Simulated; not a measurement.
A first try at relaxations under a series of pressures of ZnGeAs₂, space group P-4m2, using the program, Python API.

`compress_zngeas2.py`:
```python
"""Volume and enthalpy of ZnGeAs2 against pressure."""

import warnings

import dft as az
import numpy as np
from pymatgen.core import Lattice, Structure
from pymatgen.io.ase import AseAtomsAdaptor

XC = "pbesol"
MESH = (6, 6, 4)
FILLING = "fixed"

def edges_and_angles(cell):
    cell = np.asarray(cell)
    a, b, c = np.linalg.norm(cell, axis=1)
    cosines = cell[1] @ cell[2] / (b * c), cell[0] @ cell[2] / (a * c), cell[0] @ cell[1] / (a * b)
    return (a, b, c, *np.degrees(np.arccos(cosines)))


def main() -> None:
    warnings.simplefilter("ignore", az.DeckWarning)

    pmg_structure = Structure(
        Lattice([(4.04554, 0.0, 0.0), (0.0, 4.04554, 0.0), (0.0, 0.0, 5.75165)]),
        ["Zn", "Ge", "As", "As"],
        [
            (0.5, 0.5, 0.0),
            (0.0, 0.0, 0.5),
            (0.5, 0.0, 0.7575),
            (0.0, 0.5, 0.2425),
        ],
    )
    system = az.Crystal.from_ase(AseAtomsAdaptor.get_atoms(pmg_structure))

    base = system.calculation()
    base = base.pseudopotentials("paw").functional(XC)
    base = base.kpoints(*MESH).occupations(FILLING)

    # H = F + PV, with 1 GPa A^3 = 1/160.21766 eV
    rows = []
    for pressure in [0, 5, 10, 20]:
        result = base.relax(cell=True, pressure=pressure, force_tolerance=0.02).run(threads=1, pin="off")
        cell = result.lattice.cell_ang
        n_atoms = len(result.lattice.sites)
        volume = abs(np.linalg.det(cell)) / n_atoms
        enthalpy = result.report["free_energy_ev"] / n_atoms + pressure * volume / 160.21766
        rows.append((pressure, volume, enthalpy, *edges_and_angles(cell)))
        print(f"{pressure} GPa done: {volume:.4f} A^3/atom")

    print(" P (GPa)  V (A^3/atom)  H (eV/atom)     a       b       c")
    for row in rows:
        print("{:8.1f} {:12.4f} {:14.5f} {:7.4f} {:7.4f} {:7.4f}".format(*row[:6]))
    p, v = np.array([row[0] for row in rows], float), np.array([row[1] for row in rows])
    print("mean bulk modulus between rows (GPa):", np.round(-np.diff(p) / np.diff(np.log(v)), 1))


if __name__ == "__main__":
    main()
```

```console
$ python compress_zngeas2.py
RunWarning: iter 1: σ=0 fill of 28 bands saw a band overlap (occupied 7.7619 eV > unoccupied 7.2141 eV) — on an unconverged iterate often a transient of an unconverged empty band; one that stands at [...]
RunWarning: a fill by count may have filled part of one level: at k-index 0 the highest filled band, 8.411069 eV, and the lowest empty band, 8.411069 eV, stand 1.776e-15 eV apart, within the solve's [...]
RunWarning: the bands overlap at the fill by count (28 filled at each k-point of a channel): the highest filled level, 8.411069 eV at k-index 0, stands 0.4882 eV over the lowest empty one, 7.922882 [...]
0 GPa done: 22.3609 A^3/atom
5 GPa done: 21.0034 A^3/atom
10 GPa done: 19.9842 A^3/atom
20 GPa done: 18.5077 A^3/atom
 P (GPa)  V (A^3/atom)  H (eV/atom)     a       b       c
     0.0      22.3609    -4290.21419  3.9852  3.9852  5.6318
     5.0      21.0034    -4289.53874  3.9006  3.9006  5.5220
    10.0      19.9842    -4288.89993  3.8351  3.8351  5.4350
    20.0      18.5077    -4287.70183  3.7353  3.7353  5.3058
mean bulk modulus between rows (GPa): [ 79.8 100.5 130.3]
```
(Warnings from the package without file and line, shortened, repeats left out.)

No error stopped it. What is wrong with the input all the same?

The fault: fixed occupations, though the bands overlap at this level of theory. The change:

```diff
--- before
+++ after
@@ -11,3 +11,4 @@
 MESH = (6, 6, 4)
-FILLING = "fixed"
+FILLING = "fermi_dirac"
+SMEARING_WIDTH = 0.1
 
@@ -37,3 +38,3 @@
     base = base.pseudopotentials("paw").functional(XC)
-    base = base.kpoints(*MESH).occupations(FILLING)
+    base = base.kpoints(*MESH).occupations(FILLING, width=SMEARING_WIDTH)
```

With that change:

```console
$ python compress_zngeas2.py
0 GPa done: 22.3913 A^3/atom
5 GPa done: 21.0227 A^3/atom
10 GPa done: 20.0009 A^3/atom
20 GPa done: 18.5217 A^3/atom
 P (GPa)  V (A^3/atom)  H (eV/atom)     a       b       c
     0.0      22.3913    -4290.21857  3.9860  3.9860  5.6371
     5.0      21.0227    -4289.54234  3.9026  3.9026  5.5213
    10.0      20.0009    -4288.90295  3.8358  3.8358  5.4376
    20.0      18.5217    -4287.70378  3.7374  3.7374  5.3039
mean bulk modulus between rows (GPa): [ 79.3 100.3 130.1]
```

Notes:
- Absolute energies stand on the zero of these potentials, so only differences at equal settings mean something.
- At a fixed pressure a relaxation lowers the enthalpy F + PV, while F alone can rise.
- The mesh is modest for a metal, so energies can be off by several to tens of meV an atom and pressures by half a GPa or more; differences at equal mesh fare better.
- The structure comes from a database of computed cells and needn't be a stable or known phase.
- Symmetry holds the cell in this phase, whether or not it is the stable one at each pressure.
- Wall time of the script: 3.3 min on 1 thread of Arm Neoverse V1 (shared host), peak memory 0.54 GiB.
